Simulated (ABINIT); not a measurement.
CSO: single point with LDA

Crystal: CSO.

```
CELL_PARAMETERS angstrom
2.60072 -3.62786 0.00000
2.60072 3.62786 0.00000
-0.93099 0.00000 4.14162
ATOMIC_POSITIONS crystal
S 0.31168 0.31168 0.99850
O 0.78374 0.78374 0.43643
C 0.58039 0.58039 0.24835
```

The cell comes from a database or a generator and needn't be the stable form of this composition.

| Quantity | Value |
| --- | --- |
| Program | ABINIT 10.8.3 (patched build) |
| Task | single point |
| Functional | LDA |
| Potentials or basis | PseudoDojo NC SR LDA v0.4.1 standard |
| Cutoff | 952 eV |
| k mesh | 5 × 5 × 5 |
| Occupations | fermi-dirac, width 0.05 eV |
| Spin | no spin polarisation |

The largest force is 1.392 eV/Å. The band gap on the k mesh is 4.82 eV, indirect (least direct gap 4.91 eV). The valence electrons inside the program's atomic spheres are S 4.03; O 6.50; C 5.06.

Forces on the atoms (eV/Å):
```
S    0.132  0.000  0.117
O   -1.048  0.000 -0.916
C    0.916  0.000  0.799
```

Levels at points of the mesh, in eV from the valence-band top:
```
           k point  band 4  band 5  band 6  band 7  band 8  band 9  band 10  band 11  band 12
(0.00, 0.00, 0.00)   -4.19   -4.13   -3.96   -0.17   -0.05    4.87     4.89     5.30     8.37
```

Run time: 90 s on 1 thread of Arm Neoverse V2, on a shared host, peak memory 0.11 GiB.

Caveat: an odd mesh through Γ misses points on the zone boundary, where band edges often lie; forces of over 1 eV/Å show positions far from the minimum, so gaps and moduli don't describe the material at rest. Expect the measured gap to be larger: semilocal functionals such as LDA lack the derivative discontinuity.
